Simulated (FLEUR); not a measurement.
# TlCl (Pm-3m) in FLEUR: notebook, part 2 of 2

FLEUR MaX-R8.1 (later development tree).

### Step 8. Band structure, PBEsol

Changes to inp.xml since step 6:

```diff
@@ -9,3 +9,3 @@
       <coreElectrons ctail="T" frcor="F" kcrel="0" coretail_lmax="0"/>
-      <xcFunctional name="vwn" relativisticCorrections="F"/>
+      <xcFunctional name="PBEs" relativisticCorrections="F"/>
       <magnetism jspins="1"/>
@@ -24,3 +24,3 @@
       <xi:include xmlns:xi="http://www.w3.org/2001/XInclude" href="sym.xml"> </xi:include>
-      <bulkLattice scale="1.0196128224">
+      <bulkLattice scale="1.0">
          <bravaisMatrix>
```

Contents of crystal.txt:

```
TlCl
&input cartesian=F /
3.8340000000  0.0000000000  0.0000000000
0.0000000000  3.8340000000  0.0000000000
0.0000000000  0.0000000000  3.8340000000
1.8897261246
1.0 1.0 1.0

2
81 0.0000000000  0.0000000000  0.0000000000
17 0.5000000000  0.5000000000  0.5000000000

&kpt div1=7 div2=7 div3=7 gamma=T /
```

Contents of inp.xml (bands):

```
<?xml version="1.0" encoding="UTF-8" standalone="no"?>
<fleurInput fleurInputVersion="0.39">
   <comment>
      TlCl                                                                                                
   </comment>
   <calculationSetup>
      <cutoffs Kmax="4.1" Gmax="12.7" GmaxXC="12.7" numbands="0"/>
      <scfLoop itmax="60" minDistance="0.00001" maxIterBroyd="15" imix="Anderson" alpha="0.05" precondParam="0.0" spinf="2.0" sdNocoIR="T"/>
      <coreElectrons ctail="T" frcor="F" kcrel="0" coretail_lmax="0"/>
      <xcFunctional name="PBEs" relativisticCorrections="F"/>
      <magnetism jspins="1"/>
      <soc l_soc="F" theta="0.0" phi="0.0" spav="F"/>
      <expertModes spex="0" secvar="F"/>
      <geometryOptimization l_f="F" forcealpha="1.0" forcemix="BFGS" epsdisp="0.00001" epsforce="0.00001"/>
      <ldaU l_linMix="F" mixParam="0.05" spinf="1.0"/>
   </calculationSetup>
   <cell>
      <bzIntegration valenceElectrons="26.0" mode="hist" fermiSmearingEnergy="0.00183747">
         <kPointListSelection listName="path-1"/>
         <!-- k-points included here -->
         <xi:include xmlns:xi="http://www.w3.org/2001/XInclude" href="kpts.xml"> </xi:include>
      </bzIntegration>
      <!-- symmetry operations included here -->
      <xi:include xmlns:xi="http://www.w3.org/2001/XInclude" href="sym.xml"> </xi:include>
      <bulkLattice scale="1.0">
         <bravaisMatrix>
[... 30 lines left out ...]
            <stateOccupation state="(3p3/2)" spinUp="1.666667" spinDown="1.666667"/>
         </electronConfig>
         <energyParameters s="3" p="3" d="3" f="4"/>
         <lo type="SCLO" l="0" n="3" eDeriv="2"/>
         <lo type="SCLO" l="1" n="3" eDeriv="2"/>
         <lo type="SCLO" l="2" n="3" eDeriv="2"/>
         <lo type="SCLO" l="3" n="4" eDeriv="2"/>
      </species>
   </atomSpecies>
   <atomGroups>
      <atomGroup species="Thallium (Tl)">
         <relPos label="                   1">.0000000000 .0000000000 .0000000000</relPos>
         <force calculate="T" relaxXYZ="TTT"/>
      </atomGroup>
      <atomGroup species="Chlorine (Cl)">
         <relPos label="                   2">1.000/2.000 1.000/2.000 1.000/2.000</relPos>
         <force calculate="T" relaxXYZ="TTT"/>
      </atomGroup>
   </atomGroups>
   <output dos="F" band="T" slice="F">
      <checks vchk="F" cdinf="F"/>
      <bandDOS minEnergy="-.5*Htr" maxEnergy="0.5*Htr" sigma="0.015" storeEVData="T"/>
      <vacuumDOS vacdos="F" integ="F" star="F" nstars="0" locx1="0.0" locy1="0.0" locx2="0.0" locy2="0.0" nstm="0" tworkf="0.0"/>
      <unfoldingBand unfoldBand="F" supercellX="1" supercellY="1" supercellZ="1"/>
      <plotting iplot="0" polar="F">
         <plot TwoD="T" vec1="  1.0  0.0  0.0" vec2="  0.0  1.0  0.0" vec3="  0.0  0.0  1.0" zero="  0.0  0.0  0.0" file="plot"/>
      </plotting>
      <chargeDensitySlicing numkpt="0" minEigenval="0.0" maxEigenval="0.0" nnne="0" pallst="F"/>
      <specialOutput eonly="F"/>
      <moessbauerParams electricFieldGradient="T" isomerShift="T" coreHyperfine="T" valenceHyperfine="T"/>
      <magneticCircularDichroism mcd="F" energyLo="-10.0" energyUp="0.0"/>
   </output>
  <!-- We include the file relax.xml here to enable relaxations (see documentation) -->
  <xi:include xmlns:xi="http://www.w3.org/2001/XInclude" href="relax.xml"> <xi:fallback/> </xi:include>
</fleurInput>
```

Potentials or basis: all-electron, FLAPW.

Launch:

```
inpgen -f crystal.txt -profile fastHighL
# inp.xml edited to the form shown
fleur_MPI
fleur_MPI   # second run, on inp.xml (bands)
```

Standard output:

```text
Welcome to FLEUR        (www.flapw.de)
      MaX-Release 8.1          (www.max-centre.eu)

 ========== k-point set info ==========
 Selected k-point list: default-1
 k-point list type: mesh
 7 x 7 x 7
 Number of k points: 20

 ------------Calculation Setup---------------------------
 Number of MPI-tasks      :            1
 Number of PE/node        :            1
 Number of OMP-threads    :            1
 Most efficient MPI parallelization for:
           1           2           4           5          10          20
 Additional eigenvalue parallelization possible
 Number of basis functions:          531
 Approximate size of matrices (H+S) per k-point:         0.004 GB
 --------------------------------------------------------
 Iteration:     1   Distance:       8.78320253 me/bohr^3
 Iteration:     2   Distance:       8.05129753 me/bohr^3
 Iteration:     3   Distance:       4.17637097 me/bohr^3
 Iteration:     4   Distance:       2.64585760 me/bohr^3
 Iteration:     5   Distance:       0.80224862 me/bohr^3
 Iteration:     6   Distance:       0.22769546 me/bohr^3
 Iteration:     7   Distance:       0.20274785 me/bohr^3
 Iteration:     8   Distance:       0.02563750 me/bohr^3
 Iteration:     9   Distance:       0.01608150 me/bohr^3
 Iteration:    10   Distance:       0.00534145 me/bohr^3
 Iteration:    11   Distance:       0.00062955 me/bohr^3
 Iteration:    12   Distance:       0.00055476 me/bohr^3
 Iteration:    13   Distance:       0.00011123 me/bohr^3
 Iteration:    14   Distance:       0.00001417 me/bohr^3
 Iteration:    15   Distance:       0.00001562 me/bohr^3
 Iteration:    16   Distance:       0.00001346 me/bohr^3
 Iteration:    17   Distance:       0.00000299 me/bohr^3

 ********************************************************************
 Run finished successfully
 Stop message:
   all done
 ********************************************************************
```

Run time: 31 s. Hardware: 1 thread of Intel Xeon 6975P-C (Granite Rapids), shared host; peak memory 0.07 GiB.

Results:

- Free energy: -564471.9698 eV
- Band gap along the path: 1.94 eV, direct
- Valence electrons inside the program's atomic spheres: Tl 17.15; Cl 6.58 (radii Tl 2.66, Cl 2.66 bohr)

Levels at the corners of the path, in eV from the valence-band top:
```csv
point,band 11,band 12,band 13,band 14,band 15,band 16
Γ,-1.54,-1.54,-1.54,7.62,7.62,7.75
X,-1.10,-1.10,0.00,1.94,6.46,6.46
M,-3.05,-3.05,-1.05,4.81,4.81,8.22
Γ,-1.54,-1.54,-1.54,7.62,7.62,7.75
R,-2.04,-2.04,-2.04,2.41,2.41,2.41
X,-1.10,-1.10,0.00,1.94,6.46,6.46
M,-3.05,-3.05,-1.05,4.81,4.81,8.22
R,-2.04,-2.04,-2.04,2.41,2.41,2.41
```

Core levels (eV from the Fermi level):
| atom | levels |
| --- | --- |
| 1 Tl | 1s1/2 -85456.5, 2s1/2 -15198.3, 2p1/2 -14587.7, 2p3/2 -12522.7, 3s1/2 -3622.9, 3p1/2 -3347.9, 3p3/2 -2888.9, 4s1/2 -803.9, 3d3/2 -2435.7, 3d5/2 -2337.6, 4p1/2 -685.5, 4p3/2 -573.8, 4d3/2 -380.8, 4d5/2 -360.0, 4f5/2 -110.8, 4f7/2 -106.2, 5s1/2 -124.9 |
| 2 Cl | 1s1/2 -2738.4, 2s1/2 -244.1, 2p1/2 -184.4, 2p3/2 -182.7 |

Caveat: spin-orbit coupling is left out, which moves the levels of the heavy elements.
